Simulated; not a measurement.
Point defect: Ti on a Zr site in ZrS$_{2}$

All numbers below come from an electronic-structure code, DFT PBE, scalar-relativistic, plane waves, PAW. (420 eV cutoff, 2×2×2 k-mesh, Gaussian smearing of 0.01 eV, collinear spin)

Host crystal, relaxed:

```
CELL_PARAMETERS angstrom
3.68521 0.00000 0.00000
-1.84260 3.19148 0.00000
0.00000 0.00000 6.75791
ATOMIC_POSITIONS crystal
Zr 0.00000 0.00000 0.00000
S 0.66667 0.33333 0.78568
S 0.33333 0.66667 0.21432
```

Supercell of 48 atoms, rows in host cell vectors: 3 2 1; -1 2 -1; -3 -2 1. Atoms relax at the host's cell, keeping the symmetry that the supercell leaves at the site. The cell is small, so energies carry finite-size errors of tenths of an eV. The host's Kohn–Sham gap is 1.14 eV. Atoms are taken from and returned to the elements' standard states. Charged cells are corrected for image charges with the computed static dielectric tensor (mean 36.6) and aligned with the host's potential at far atoms (alignment terms reach 0.11 eV). No band-filling term is added, and the Fermi level counts from the host's valence band top.

Starting moments were lost in some runs.

Defect: Ti on a Zr site at (0.000, 0.000, 0.000) of the host cell.

Q: What is the formation energy of the neutral defect?

A: 1.00 eV.

Q: Does the neutral defect carry a moment, and how do its surroundings relax?

A: It adds no moment. The nearest neighbours before are 6 S at 2.57 Å; after relaxation the atoms near the site are 6 S at 2.47 Å; the largest move is 0.11 Å.

Q: Charges +1, 0, -1 were computed. Which is stable where in the gap?

A: Among the charges computed the stable one is 0 at the valence band top and stays so across the gap. In charge +1, -1 the extra carrier would gain by moving to a band edge of the host, so it isn't bound in the gap. In charge +1, -1 the cell has partly filled bands: a level of the defect may be part filled, the carrier may sit in the host's bands, or levels may cross between the k points, so transitions that involve it are doubtful. Levels between neighbouring charges: (+1/0) -0.07 eV, (0/-1) 1.20 eV.

Timing: 6 of the runs behind this (inputs of 2 to 48 atoms) needed 5.6 s to 10 min of wall time each (median 21 s), on 1 to 10 threads of various Arm Neoverse and Intel Xeon processors (where recorded). Among them: PBE single point, 17 s on 4 threads; PBE relaxation (2 runs), 7.5 to 10 min each on 4 threads. Launch command of the longest: `dft run input.yaml --threads 4 --pin off --max-ram 10240MiB --backend cpu --events-out ev --progress --plain --runs-dir out`. This isn't a like-for-like benchmark. Some machines were shared, so the times are rough. The program was a development build.
